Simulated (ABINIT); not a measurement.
# TiS (P-6m2) in ABINIT: convergence with tolvrs

Aim: find how far tolvrs must go before the results for TiS settle, at PBE. This setting moves, with any that are tied to it; all else stays.

Everything below comes from runs of ABINIT 10.8.3 (patched build). Logs are shortened: lines on timing, memory, paths and dates and some standing lists are left out, and cuts for length are marked. The log counts tension as positive stress, the text compression.

### 1 Starting point

The structure is hexagonal, space group P-6m2 (No. 187). Conventional cell: a = 3.267 Å, b = 3.267 Å, c = 3.217 Å, α = 90.00°, β = 90.00°, γ = 120.00°. Around Ti (site symmetry -6m2) lie 6 S at 2.48 Å. S (site symmetry -6m2) has 6 Ti at 2.48 Å as nearest neighbours.

The cell comes from a database or a generator and needn't be the stable form of this composition.

### 2 With tolvrs 0.01

run.abi

```
pp_dirpath "./"
pseudos "Ti.upf, S.upf"

acell 3.2671707815 3.2671707815 3.21706211 Angstrom
rprim
     1.0000000000     0.0000000000     0.0000000000
    -0.5000000000     0.8660254038     0.0000000000
     0.0000000000     0.0000000000     1.0000000000
ntypat 2
znucl 22 16
natom 2
typat 1 2
xred
     0.6666666667     0.3333333333     0.0000000000
     0.0000000000     0.0000000000     0.5000000000

ecut 42.0

kptopt 1
ngkpt 9 9 8
nshiftk 1
shiftk 0.0 0.0 0.0

ixc 11

nband 13
occopt 7
tsmear 0.05 eV

nstep 100
tolvrs 0.01

iomode 3
prtwf 0
prtden 0
prteig 0
prtebands 0
enunit 2
```

Potentials or basis: PseudoDojo NC SR PBE v0.5 standard.

Command:

```sh
> abinit run.abi > log 2>&1
```

Run time: 34 s. Hardware: 1 thread of Arm Neoverse V2, shared host; peak memory 0.1 GiB.

Results (log left out):

* Free energy: -1917.5432 eV
* Pressure: 0.1 GPa
* Band gap on the k mesh: none (metal or under the smearing width)
* Valence electrons inside the program's atomic spheres: Ti 9.54; S 4.02

### 3 With tolvrs 0.001

run.abi, as its differences from that of step 2:

```diff
@@ -30,3 +30,3 @@
 nstep 100
-tolvrs 0.01
+tolvrs 0.001
```

Potentials or basis: PseudoDojo NC SR PBE v0.5 standard.

Command:

```sh
> abinit run.abi > log 2>&1
```

Run time: 39 s. Hardware: 1 thread of Arm Neoverse V2, shared host; peak memory 0.1 GiB.

It converged, with:

| Item | Value |
| --- | --- |
| Free energy | -1917.5432 eV |
| Pressure | 0.2 GPa |
| Band gap on the k mesh | none (metal or under the smearing width) |
| Valence electrons inside the program's atomic spheres | Ti 9.55; S 4.02 |

### 4 With tolvrs 0.0001

run.abi, as its differences from that of step 3:

```diff
@@ -30,3 +30,3 @@
 nstep 100
-tolvrs 0.001
+tolvrs 0.0001
```

Command:

```sh
> abinit run.abi > log 2>&1
```

Run time: 40 s. Hardware: 1 thread of Arm Neoverse V2, shared host; peak memory 0.1 GiB.

Results (log left out):

| Quantity | Value |
| --- | --- |
| Free energy | -1917.5432 eV |
| Pressure | 0.2 GPa |
| Band gap on the k mesh | none (metal or under the smearing width) |
| Valence electrons inside the program's atomic spheres | Ti 9.55; S 4.02 |

### 5 With tolvrs 1e-05

run.abi, as its differences from that of step 4:

```diff
@@ -30,3 +30,3 @@
 nstep 100
-tolvrs 0.0001
+tolvrs 1.0e-5
```

Command:

```sh
> abinit run.abi > log 2>&1
```

It took 44 s on 1 thread of Arm Neoverse V2, shared host; peak memory 0.1 GiB.

The run converged. Its results:

```
Free energy                                           : -1917.5432 eV
Pressure                                              : 0.2 GPa
Band gap on the k mesh                                : none (metal or under the smearing width)
Valence electrons inside the program's atomic spheres : Ti 9.55; S 4.02
```

### 6 With tolvrs 1e-06

run.abi, as its differences from that of step 5:

```diff
@@ -30,3 +30,3 @@
 nstep 100
-tolvrs 1.0e-5
+tolvrs 1.0e-6
```

Potentials or basis: PseudoDojo NC SR PBE v0.5 standard.

Command:

```sh
> abinit run.abi > log 2>&1
```

Wall time 47 s (1 thread of Arm Neoverse V2, shared host); peak memory 0.1 GiB.

Results (log left out):

| Property | Result |
| --- | --- |
| Free energy | -1917.5432 eV |
| Pressure | 0.2 GPa |
| Band gap on the k mesh | none (metal or under the smearing width) |
| Valence electrons inside the program's atomic spheres | Ti 9.55; S 4.02 |

### 7 With tolvrs 1e-08

run.abi, as its differences from that of step 6:

```diff
@@ -30,3 +30,3 @@
 nstep 100
-tolvrs 1.0e-6
+tolvrs 1.0e-8
```

Command:

```sh
> abinit run.abi > log 2>&1
```

It took 46 s on 1 thread of Arm Neoverse V2, shared host; peak memory 0.1 GiB.

Results (log left out):

```
Free energy                                           : -1917.5432 eV
Pressure                                              : 0.2 GPa
Band gap on the k mesh                                : none (metal or under the smearing width)
Valence electrons inside the program's atomic spheres : Ti 9.55; S 4.02
```

### 8 With tolvrs 1e-10

run.abi, as its differences from that of step 7:

```diff
@@ -30,3 +30,3 @@
 nstep 100
-tolvrs 1.0e-8
+tolvrs 1.0e-10
```

Command:

```sh
> abinit run.abi > log 2>&1
```

Wall time 56 s (1 thread of Arm Neoverse V2, shared host); peak memory 0.1 GiB.

Results (log left out):

```
Free energy                                           : -1917.5432 eV
Pressure                                              : 0.2 GPa
Band gap on the k mesh                                : none (metal or under the smearing width)
Valence electrons inside the program's atomic spheres : Ti 9.55; S 4.02
```

### 9 With tolvrs 1e-13

run.abi, as its differences from that of step 8:

```diff
@@ -30,3 +30,3 @@
 nstep 100
-tolvrs 1.0e-10
+tolvrs 1.0e-13
```

Potentials or basis: PseudoDojo NC SR PBE v0.5 standard.

Command:

```sh
> abinit run.abi > log 2>&1
```

run.abo:

```text
.Version 10.8.3 of ABINIT
 Symmetries : space group P-6 m 2 (#187); Bravais hP (primitive hexag.)
================================================================================
 Values of the parameters that define the memory need of the present run
     intxc =       0    ionmov =       0      iscf =       7    lmnmax =       6
     lnmax =       6     mgfft =      40  mpssoang =       3    mqgrid =    3001
     natom =       2  nloc_mem =       1    nspden =       1   nspinor =       1
    nsppol =       1      nsym =      12    n1xccc =    2501    ntypat =       2
    occopt =       7   xclevel =       2
       mpw =        2640          nfft =       57600          nkpt =          60
================================================================================
================================================================================

--------------------------------------------------------------------------------
------------- Echo of variables that govern the present computation ------------
--------------------------------------------------------------------------------
 -outvars: echo values of preprocessed input variables --------
            acell      6.1740579836E+00  6.1740579836E+00  6.0793663179E+00 Bohr
              amu      4.78800000E+01  3.20660000E+01
             ecut      4.20000000E+01 Hartree
           enunit           2
                       outvar_i_n : Printing only first  50 k-points.
              ixc          11
                       outvar_i_n : Printing only first  50 k-points.
         kptrlatt        9    0    0      0    9    0      0    0    8
          kptrlen      4.86349305E+01
            natom           2
            nband          13
            ngfft          40      40      36
             nkpt          60
            nstep         100
             nsym          12
           ntypat           2
[... 158 lines left out ...]
   0.30388    0.43008    0.43008    0.47807    0.47808
      occupation numbers for kpt#   1
   2.00000    2.00000    2.00000    2.00000    2.00000    2.00000    2.00000    2.00000
   2.00000    0.00000    0.00000    0.00000    0.00000
 prteigrs : prtvol=0 or 1, do not print more k-points.

 Fermi (or HOMO) energy (eV) =  10.42426   Average Vxc (eV)= -11.84906
 Eigenvalues (   eV  ) for nkpt=  60  k points:
 kpt#   1, nband= 13, wtk=  0.00154, kpt=  0.0000  0.0000  0.0000 (reduced coord)
 -46.85464  -23.17694  -23.00585  -23.00585   -5.36744    7.23749    7.23749    7.64763
   8.26901   11.70295   11.70295   13.00905   13.00909
 prteigrs : prtvol=0 or 1, do not print more k-points.

--- !EnergyTerms
iteration_state     : {dtset: 1, }
comment             : Components of total free energy in Hartree
kinetic             :  2.75435342510737E+01
hartree             :  1.39298667706342E+01
xc                  : -1.19658508520545E+01
Ewald energy        : -5.26993812527809E+01
psp_core            :  2.12772788688202E+00
local_psp           : -5.14417045566764E+01
non_local_psp       :  2.03740242220967E+00
internal            : -7.04684053307122E+01
'-kT*entropy'       : -7.62076691139248E-06
total_energy        : -7.04684129514791E+01
total_energy_eV     : -1.91754320296399E+03
band_energy         : -6.91719262395679E+00
...

 Cartesian components of stress tensor (hartree/bohr^3)
  sigma(1 1)= -8.28181774E-06  sigma(3 2)=  0.00000000E+00
  sigma(2 2)= -8.28181812E-06  sigma(3 1)=  0.00000000E+00
  sigma(3 3)= -6.46611502E-07  sigma(2 1)=  0.00000000E+00

-Cartesian components of stress tensor (GPa)         [Pressure=  1.6878E-01 GPa]
- sigma(1 1)= -2.43659490E-01  sigma(3 2)=  0.00000000E+00
- sigma(2 2)= -2.43659501E-01  sigma(3 1)=  0.00000000E+00
- sigma(3 3)= -1.90239672E-02  sigma(2 1)=  0.00000000E+00

== END DATASET(S) ==============================================================
================================================================================

 -outvars: echo values of variables after computation  --------
            acell      6.1740579836E+00  6.1740579836E+00  6.0793663179E+00 Bohr
           etotal     -7.0468412951E+01
            fcart     -0.0000000000E+00 -1.6114906064E-27 -0.0000000000E+00
                      -0.0000000000E+00  1.6114906064E-27 -0.0000000000E+00
            rprim      1.0000000000E+00  0.0000000000E+00  0.0000000000E+00
                      -5.0000000000E-01  8.6602540380E-01  0.0000000000E+00
                       0.0000000000E+00  0.0000000000E+00  1.0000000000E+00
           strten     -8.2818177360E-06 -8.2818181167E-06 -6.4661150152E-07
                       0.0000000000E+00  0.0000000000E+00  0.0000000000E+00
           xangst      1.6335853909E+00  9.4315096502E-01  0.0000000000E+00
                       1.6335855259E-10 -9.4315104315E-11  1.6085310550E+00
             xred      6.6666666670E-01  3.3333333330E-01  0.0000000000E+00
                       3.3333336091E-11 -3.3333336091E-11  5.0000000000E-01
 Calculation completed.
```

It took 68 s on 1 thread of Arm Neoverse V2, shared host; peak memory 0.1 GiB.

Results:

| Item | Value |
| --- | --- |
| Free energy | -1917.5432 eV |
| Pressure | 0.2 GPa |
| Band gap on the k mesh | none (metal or under the smearing width) |
| Valence electrons inside the program's atomic spheres | Ti 9.55; S 4.02 |

### 10 Result

| tolvrs | energy less the tightest run, at zero smearing (meV/atom) | pressure (GPa) | SCF cycles | CPU time (s) | peak memory (GiB) |
| --- | --- | --- | --- | --- | --- |
| 0.01 | 0.00 | 0.05 | 6 | 34 | 0.1 |
| 0.001 | 0.00 | 0.15 | 7 | 39 | 0.1 |
| 0.0001 | 0.00 | 0.15 | 7 | 40 | 0.1 |
| 1e-05 | 0.00 | 0.16 | 8 | 43 | 0.1 |
| 1e-06 | 0.00 | 0.17 | 9 | 47 | 0.1 |
| 1e-08 | 0.00 | 0.17 | 9 | 46 | 0.1 |
| 1e-10 | 0.00 | 0.17 | 11 | 56 | 0.1 |
| 1e-13 | 0.00 | 0.17 | 14 | 68 | 0.1 |

Against the tightest run, the energy stays within 1 meV/atom from 0.01 on; the pressure stays within 0.1 GPa from 0.001 on. The tightest run that finished is the yardstick and may itself not be fully converged.
